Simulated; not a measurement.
ScPt₃: do energies and stresses tell the same story?

Theory: DFT PBE, scalar-relativistic, plane waves, PAW.

Cutoff 420 eV; k points 10×10×10 on the computed 4-atom cell (Γ-centred); Gaussian smearing, width 0.10 eV; no spin polarisation.

Relaxed cell: Pm-3m, a = 4.005 Å, b = 4.005 Å, c = 4.005 Å, α = 90.00°, β = 90.00°, γ = 90.00°, 4 atoms in the primitive cell. Whether it is the stable form of this composition wasn't checked.

Energies at zero smearing and pressures from the stress tensor, at volumes with shape and atoms relaxed:
| V (Å³/atom) | E − E(first) (meV/atom) | P (GPa) |
| --- | --- | --- |
| 14.131 | 0.00 | 35.37 |
| 14.613 | -88.65 | 23.99 |
| 15.095 | -146.00 | 14.49 |
| 15.576 | -177.22 | 6.58 |
| 16.058 | -186.64 | -0.01 |
| 16.540 | -177.95 | -5.48 |
| 17.021 | -154.27 | -10.02 |
| 17.664 | -103.75 | -14.89 |

Check P = −dE/dV between neighbouring volumes, and get the bulk modulus from the pressures alone.

With 1 eV/Å³ = 160.2 GPa:
| middle V (Å³/atom) | −ΔE/ΔV (GPa) | mean P (GPa) |
| --- | --- | --- |
| 14.372 | 29.482 | 29.677 |
| 14.854 | 19.074 | 19.241 |
| 15.335 | 10.384 | 10.537 |
| 15.817 | 3.133 | 3.284 |
| 16.299 | -2.890 | -2.747 |
| 16.781 | -7.877 | -7.753 |
| 17.343 | -12.600 | -12.453 |

The two differ by 0.19 GPa at most. The mean of two end pressures misses the average over a step by about ΔV² P″/12, up to 0.17 GPa here; with that taken off 0.06 GPa remains. The stress is the derivative of the free energy, not of the energy at zero smearing, and with free energies 0.00 GPa remains. Around V = 16.058 Å³/atom, the two neighbours give B = −V ΔP/ΔV = 16.058 × 12.06 / 0.963 = 201.0 GPa, against B0 = 200.0 GPa from the Birch–Murnaghan fit of the energies.

Spin–orbit coupling is left out, which can shift energies with elements as heavy as these.

Cost: 9 runs of about 2.2 core-minutes in all, on Arm Neoverse V1 (shared hosts).